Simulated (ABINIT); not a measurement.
## CaF2 (Fluorite) in ABINIT: the effect of functional

Crystal: CaF2 (Fluorite).

```
Ca F
1.0
     0.00000    2.73100    2.73100
     2.73100    0.00000    2.73100
     2.73100    2.73100    0.00000
Ca F
1 2
Cartesian
  0.0000 0.0000 0.0000
  4.0965 4.0965 4.0965
  1.3655 1.3655 1.3655
```

Alike in all runs:

```yaml
Program: ABINIT 10.8.3 (patched build)
Task: band structure
k_mesh: 8 × 8 × 8
Occupations: fermi-dirac, width 0.05 eV
Spin: no spin polarisation
```

**Question.** One run gave: gap on the mesh 7.10 eV; pressure -2.1 GPa. Which functional did it use?
A. PBEsol
B. r2SCAN
C. LDA

**Answer.** A.

```tsv
functional	potentials or basis	cutoff	gap on the mesh (eV)	pressure (GPa)
LDA	JTH PAW LDA v2.0	626 eV	6.91	-6.7
PBEsol	JTH PAW PBE v2.0	626 eV	7.10	-2.1
r2SCAN	JTH PAW PBE v2.0	762 eV	7.95	-2.0
```

Caveats: the PAW data sets were made with another functional, which shifts forces and pressure a little (some runs).

Runs at the PBE level aren't shown here.

Wall times with 3 atoms in the input: LDA band structure, 44 s; PBEsol band structure, 51 s; r2SCAN band structure, 3.7 min. They ran on one thread of Arm Neoverse V2. Launch command: `abinit run.abi > log 2>&1`. Each time covers all that its run computed. The hosts were shared, so the times are rough.
